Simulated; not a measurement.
# Zn2GeS3: what symmetry allows forces and stress to be

```
Zn Ge S
1.0
     3.76528    0.00000    0.00000
    -1.88264    3.26083    0.00000
     0.00000    0.00000   10.12168
Zn Ge S
2 1 3
Direct
  0.66667 0.33333 0.35569
  0.33333 0.66667 0.67360
  0.00000 0.00000 0.00486
  0.00000 0.00000 0.26651
  0.66667 0.33333 0.57050
  0.33333 0.66667 0.87885
```

These are results of DFT PBE, scalar-relativistic, plane waves, PAW, not measurements.

Settings: cutoff 420 eV, Γ-centred mesh 9×9×4 on the computed 6-atom cell, Gaussian smearing of 0.02 eV; no spin polarisation.

This distorted cell has space group P3m1, with 6 operations.

Without a calculation: in which directions can each atom feel a force?

A force must be left unchanged by every operation that keeps its atom in place, so it lies in the space that those operations leave fixed. Atoms that the group maps onto each other feel forces of one size.
| atom | site symmetry | operations at the site | equivalent to atom | allowed force (Cartesian) |
| --- | --- | --- | --- | --- |
| Zn1 | 3m. | 6 | 1 | along (0.00, 0.00, 1.00) |
| Zn2 | 3m. | 6 | 2 | along (0.00, 0.00, 1.00) |
| Ge3 | 3m. | 6 | 3 | along (0.00, 0.00, 1.00) |
| S4 | 3m. | 6 | 4 | along (0.00, 0.00, 1.00) |
| S5 | 3m. | 6 | 5 | along (0.00, 0.00, 1.00) |
| S6 | 3m. | 6 | 6 | along (0.00, 0.00, 1.00) |

That leaves 6 independent force components of 18, tied by 1 condition that the forces sum to zero, so 5 remain. A relaxation in this cell that keeps the symmetry moves the atoms in these directions alone.

And the stress tensor?

It must be invariant under the point group, which leaves 2 independent components: yz, xz, xy vanish; xx = yy.

Do the computed values obey this?

Yes. Forces (eV/Å):
```
Zn1  0.000  0.000 -1.264
Zn2  0.000  0.000 -3.248
Ge3  0.000  0.000  0.154
S4   0.000  0.000  0.365
S5   0.000  0.000  2.034
S6   0.000  0.000  1.959
```

Stress (GPa, compression positive, xx yy zz yz xz xy): 3.35 3.35 12.48 0.00 0.00 0.00. The program imposes the same operations on density, forces and stress, so this confirms the analysis and is no independent test of the calculation.

Time and hardware: the PBE single point behind this (6 atoms in its input) needed 35 s of wall time on one thread (processor not recorded). The program was a development build.
